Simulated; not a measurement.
Set up this calculation, as the native input.

* Task: relaxation of cell and atoms
* Functional: PBEsol
* Dispersion: D4
* Potentials or basis: built-in PAW
* Cutoff: 420 eV (not typed: the program's choice for these potentials)
* k mesh: 11 × 11 × 11
* Occupations: fermi-dirac, width 0.05 eV
* Spin: collinear spin, ferromagnetic start
* Starting moments: [0.0, 2.0] μB

The system is CoPd.

```
Pd Co
1.0
     1.34593    0.77707    4.29392
    -1.34593    0.77707    4.29392
     0.00000   -1.55415    4.29392
Pd Co
1 1
Cartesian
  0.0000 0.0000 6.4409
  0.0000 0.0000 0.0000
```

The cell comes from a database or a generator and needn't be the stable form of this composition.

The input as run:

input.yaml

```yaml
crystal:
  lattice:
    - [1.3459330638, 0.7770748167, 4.2939193827]
    - [-1.3459330638, 0.7770748167, 4.2939193827]
    - [0.0, -1.5541496334, 4.2939193827]
  atoms:
    - { symbol: Pd, position: [0.5, 0.5, 0.5] }
    - { symbol: Co, position: [0.0, 0.0, 0.0], spin: 2.0 }
hamiltonian:
  xc: pbesol
  pseudopotentials: { kind: paw }
  dispersion: d4
magnetization:
  spin_polarized: true
kpoints:
  mp_grid: { grid: [11, 11, 11] }
scf:
  occupations: { method: fermi_dirac, width: 0.05 }
output:
  forces: true
  stress: true
  eigenvalues: true
relax:
  f_tol: 0.01
  max_steps: 40
  cell: { stress_tol: 0.05 }
```

Potentials or basis: built-in PAW.

Command:

```console
$ dft run input.yaml --threads 2 --pin off --max-ram 5632MiB --backend cpu --events-out ev --progress --plain --runs-dir out
```

Results of the run:

- Relaxed volume: 12.59 Å³/atom
- Relaxed cell: a = 4.480 Å, b = 4.480 Å, c = 4.480 Å, α = 34.10°, β = 34.10°, γ = 34.10°
- Space group after relaxing (to 0.05 Å): R-3m (No. 166)
- Energy gained by relaxing: 37.9 meV/atom
- Ionic steps: 5
- Pressure after relaxing: 0.0 GPa
- Band gap on the k mesh: none (metal or under the smearing width)
- Net moment: 2.17 μB per cell
- Absolute moment: 2.35 μB per cell
- Site moments: Pd +0.32; Co +1.93 μB

Caveat: the plane-wave basis is chosen anew once the cell has moved, so the energies of steps on either side of that aren't comparable; pairwise dispersion overbinds metals, which lowers pressure and volume; the PAW data sets come from PBE, with cores solved anew for the run's functional, which leaves a small shift of forces and pressure.

Run time: 41 s on 2 threads of Arm Neoverse V2, with other jobs on the host, peak memory 0.43 GiB.
